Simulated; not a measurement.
# HgPd: one atom moved over a plane

Theory: DFT PBEsol, scalar-relativistic, plane waves, PAW. Cutoff 420 eV, Γ-centred 16×16×14 k-points, Gaussian smearing of 0.15 eV. Spin–orbit coupling is left out, which can shift energies with elements as heavy as these. No spin polarisation. Energies are free energies at this smearing, counted from the undisturbed cell; pressure is positive in compression.

Reference structure (as given, not relaxed at this level; it stands at 0.0 GPa, and it needn't be the usual structure):

```
Hg Pd
1.0
     3.02995    0.00000    0.00000
     0.00000    3.02995    0.00000
     0.00000    0.00000    3.69200
Hg Pd
1 1
Direct
  0.00000 0.00000 0.00000
  0.50000 0.50000 0.50000
```

Atom 2 (Pd) is moved by p along (0.707, 0.707, 0.000) and q along (0.000, 0.000, 1.000) (Å), all else fixed. Points are written (p, q).

Energy above the undisturbed cell in eV/cell (a dash: not computed):

```
 p \ q  -0.200  -0.100  0.000  0.100  0.200
-0.200    0.25    0.13      ?   0.13   0.25
-0.100       ?    0.06   0.02   0.06      ?
 0.000    0.14    0.04   0.00   0.04   0.14
 0.100       ?    0.06   0.02   0.06      ?
 0.200    0.25    0.13      ?   0.13   0.25
```

Q: Fill in the withheld energies.

A: (-0.200, 0.000): 0.09; (-0.100, -0.200): 0.17; (-0.100, 0.200): 0.17; (0.100, -0.200): 0.17; (0.100, 0.200): 0.17; (0.200, 0.000): 0.09.

Time and hardware: 9 of the runs behind this (PBEsol single point; inputs of 2 atoms) took 14 to 67 s of wall time each (median 57 s), on one thread of Arm Neoverse V1. Launch command: `dft run input.yaml --threads 1 --pin off --max-ram 2560MiB --backend cpu --events-out ev --progress --plain --runs-dir out`. The hosts were shared, so the times are rough. The program was a development build.
